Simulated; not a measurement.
Input, command and steps of a relaxation.

```yaml
crystal:
  lattice:
    - [2.16114339, -5.69133457, 0.0]
    - [2.16114339, 5.69133457, 0.0]
    - [0.0, 0.0, 4.50427281]
  atoms:
    - { symbol: Cs, position: [0.86162892, 0.13837108, 0.73668941] }
    - { symbol: Cs, position: [0.13837108, 0.86162892, 0.23668941] }
    - { symbol: H, position: [0.53301267, 0.46698733, 0.6076027] }
    - { symbol: H, position: [0.46698733, 0.53301267, 0.1076027] }
    - { symbol: O, position: [0.59165904, 0.40834096, 0.76542289] }
    - { symbol: O, position: [0.40834096, 0.59165904, 0.26542289] }
basis:
  ecutwfc: 420
kpoints:
  mp_grid: { grid: [6, 6, 4] }
hamiltonian:
  xc: pbe
  dispersion: d3bj
scf:
  occupations: { method: gaussian, width: 0.02 }
output:
  forces: true
  stress: true
  eigenvalues: true
relax:
  adjacent_minimum: "off"
  f_tol: 0.02
  max_steps: 70
  cell: { stress_tol: 0.1 }
```

```bash
dft run input.yaml --threads 2 --pin off --max-ram 5120MiB --backend cpu --events-out ev --progress --plain --runs-dir out
```

Theory: DFT PBE+D3(BJ), scalar-relativistic, plane waves, PAW.

Of 5 frames 5 are shown, positions in Å and forces in eV/Å; the SCF threshold varies from step to step. Steps run on the plane waves of an earlier cell, with a Pulay correction in the pressure. The basis is chosen afresh for the last frame, the zero of the energies, and can be on the way; energy and pressure step there, also at an unchanged geometry.

```xyz
6
Lattice="2.1611 -5.6913 0.0000 2.1611 5.6913 0.0000 0.0000 0.0000 4.5043" Properties=species:S:1:pos:R:3:forces:R:3 pbc="T T T" step=1 free_energy_over_end_meV_per_atom=0.94 pressure_GPa=0.37
Cs    2.1611   -4.1163    3.3182    0.0000    0.0160   -0.0260
Cs    2.1611    4.1163    1.0661    0.0000   -0.0160   -0.0260
H     2.1611   -0.3758    2.7368    0.0000    0.1940   -0.2210
H     2.1611    0.3758    0.4847    0.0000   -0.1940   -0.2210
O     2.1611   -1.0433    3.4477    0.0000   -0.2380    0.2470
O     2.1611    1.0433    1.1955    0.0000    0.2380    0.2470
6
Lattice="2.1741 -5.6927 0.0000 2.1741 5.6927 0.0000 0.0000 0.0000 4.4880" Properties=species:S:1:pos:R:3:forces:R:3 pbc="T T T" step=2 free_energy_over_end_meV_per_atom=0.27 pressure_GPa=0.18
Cs    2.1741   -4.1161    3.2872    0.0000    0.0080   -0.0080
Cs    2.1741    4.1161    1.0432    0.0000   -0.0080   -0.0080
H     2.1741   -0.3995    2.7307    0.0000    0.0610   -0.0380
H     2.1741    0.3995    0.4867    0.0000   -0.0610   -0.0380
O     2.1741   -1.0644    3.4506    0.0000   -0.0500    0.0450
O     2.1741    1.0644    1.2066    0.0000    0.0500    0.0450
6
Lattice="2.1837 -5.7073 0.0000 2.1837 5.7073 0.0000 0.0000 0.0000 4.4831" Properties=species:S:1:pos:R:3:forces:R:3 pbc="T T T" step=3 free_energy_over_end_meV_per_atom=0.36 pressure_GPa=-0.07
Cs    2.1837   -4.1202    3.2726    0.0000   -0.0070    0.0060
Cs    2.1837    4.1202    1.0310    0.0000    0.0070    0.0060
H     2.1837   -0.3877    2.7390    0.0000   -0.0340    0.0200
H     2.1837    0.3877    0.4975    0.0000    0.0340    0.0200
O     2.1837   -1.0695    3.4465    0.0000    0.0230   -0.0250
O     2.1837    1.0695    1.2049    0.0000   -0.0230   -0.0250
6
Lattice="2.1836 -5.7073 0.0000 2.1836 5.7073 0.0000 0.0000 0.0000 4.4794" Properties=species:S:1:pos:R:3:forces:R:3 pbc="T T T" step=4 free_energy_over_end_meV_per_atom=0.30 pressure_GPa=-0.01
Cs    2.1836   -4.1256    3.2729    0.0000    0.0100    0.0020
Cs    2.1836    4.1256    1.0332    0.0000   -0.0100    0.0020
H     2.1836   -0.3934    2.7338    0.0000   -0.0080    0.0060
H     2.1836    0.3934    0.4941    0.0000    0.0080    0.0060
O     2.1836   -1.0718    3.4435    0.0000    0.0060   -0.0080
O     2.1836    1.0718    1.2038    0.0000   -0.0060   -0.0080
6
Lattice="2.1836 -5.7073 0.0000 2.1836 5.7073 0.0000 0.0000 0.0000 4.4794" Properties=species:S:1:pos:R:3:forces:R:3 pbc="T T T" step=5 free_energy_over_end_meV_per_atom=0.00 pressure_GPa=0.01
Cs    2.1836   -4.1256    3.2729    0.0000    0.0100    0.0020
Cs    2.1836    4.1256    1.0332    0.0000   -0.0100    0.0020
H     2.1836   -0.3934    2.7338    0.0000   -0.0090    0.0060
H     2.1836    0.3934    0.4941    0.0000    0.0090    0.0060
O     2.1836   -1.0718    3.4435    0.0000    0.0070   -0.0080
O     2.1836    1.0718    1.2038    0.0000   -0.0070   -0.0080
```

The run took 23 s on 2 threads of Arm Neoverse V2, with other jobs on the host, peak memory 0.41 GiB.